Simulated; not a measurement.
The cell is MgSiP₂ (I-42d) from a database of computed structures; cell and atoms were relaxed with r2SCAN. It is tetragonal, I-42d (No. 122); conventional cell a = 5.720 Å, c = 10.199 Å, 20.86 Å³ an atom. Around Mg lie 4 P at 2.54 Å; around Si lie 4 P at 2.25 Å; around P lie 2 Si at 2.25 Å and 2 Mg at 2.54 Å.

```
Mg Si P
1.0
    -2.86021    2.86021    5.09946
     2.86021   -2.86021    5.09946
     2.86021    2.86021   -5.09946
Mg Si P
2 2 4
Direct
  0.50000 0.50000 0.00000
  0.25000 0.75000 0.50000
  0.00000 0.00000 0.00000
  0.75000 0.25000 0.50000
  0.66771 0.12500 0.04271
  0.87500 0.91771 0.54271
  0.37500 0.33229 0.45729
  0.08229 0.62500 0.95729
```

The questions ask for values computed with a plane-wave code on this geometry. Spin-unpolarised throughout.

Given (6×6×6 mesh): With PBE the gap is 1.35 eV and direct, at Γ.

Problem. What does LDA give for the gap (6×6×6 mesh)?

Solution. The LDA gap is direct at Γ: 1.22 eV. The gap differs by -0.13 eV from PBE's.

Problem. Estimate the gap with r2SCAN on 6×6×6.

Solution. r2SCAN gives a direct gap of 1.62 eV at Γ. The gap differs by +0.27 eV from PBE's.

Problem. What does DDH-PBE0 give for the gap (4×4×4 mesh)?

Solution. DDH-PBE0 gives a direct gap of 1.95 eV at Γ. The share of exact exchange is 0.116. The gap differs by +0.60 eV from PBE's.

Problem. What does PBE0 give for the gap (4×4×4 mesh)?

Solution. With PBE0 the gap is 2.67 eV and direct, at Γ. The gap differs by +1.32 eV from PBE's.

Problem. Order these levels by the gap that they give, smallest first.
A. r2SCAN
B. HSE06
C. DDH-PBE0
D. PBE
E. PBE0
F. LDA
G. r2SCAN0

Solution. F (1.22 eV), D (1.35 eV), A (1.62 eV), C (1.95 eV), B (2.00 eV), E (2.67 eV), G (2.82 eV).

Problem. How strongly does the crystal screen a field with clamped ions (r2SCAN)?

Solution. The electronic dielectric tensor ε∞ is 7.61 along x and y, 7.92 along z. Born charges, averaged over directions: Mg +1.96, Si +2.33, P -2.14 e.

Problem. Relaxed again with PBEsol, is the cell stable at the zone centre, and where do its optical modes lie?

Solution. The zone-centre optical frequencies run from 115 to 480 cm⁻¹, none imaginary (the rest of the zone wasn't tested). With the long-range field the highest mode reaches 514 cm⁻¹.

Problem. How do these values compare with experiment?

Solution.
Comparison with experiment:
- Gap, measured 2.34 eV (optical): PBE 1.35 (-0.99), LDA 1.22 (-1.12), r2SCAN 1.62 (-0.72), DDH-PBE0 1.95 (-0.39), PBE0 2.67 (+0.33), HSE06 2.00 (-0.34), r2SCAN0 2.82 (+0.48) eV. Source: 2.34 eV (optical gap from short-wave transmission cut-off at 0.53 um; UV-vis-NIR transmittance; Gap taken from the short-wave transmission cut-off of a 0.5 mm thick wafer, not from an absorption fit; may underestimate the gap; “Uncovering a Vital Band Gap Mechanism of Pnictides”, 2022, pmc:9109059).
Measured gaps include zero-point and thermal shifts, optical ones also the exciton binding, and spin-orbit coupling, which these levels lack. Reports marked as nanostructured, strained, doped, implanted or mixed samples, and transport gaps, were set aside.

The meshes of the hybrids are coarse, so their gaps aren't converged to the digits shown.

Timing: 13 timed runs behind this took 6.8 s to 5.4 min of wall time each (median 49 s), on 2 threads of AMD EPYC 7R13 (Zen 3), plus one NVIDIA H100 GPU for 4 of the runs. For example: LDA single point (8 atoms), 6.8 s on 2 threads; r2SCAN single point (8 atoms), 14 s on 2 threads; PBE relaxation (8 atoms), 20 s on 2 threads; r2SCAN relaxation (8 atoms), 33 s on 2 threads; HSE06 single point (8 atoms), 51 s on one NVIDIA H100 GPU, with 2 threads; PBEsol phonon run, 5.1 min on 2 threads. Launch command of the longest: `dft run input.yaml --threads 2 --pin off --max-ram 29491MiB --backend cpu --events-out ev --progress --plain --runs-dir out`. Each time covers all that its run computed. The hosts were shared with other jobs. The program was a development build.
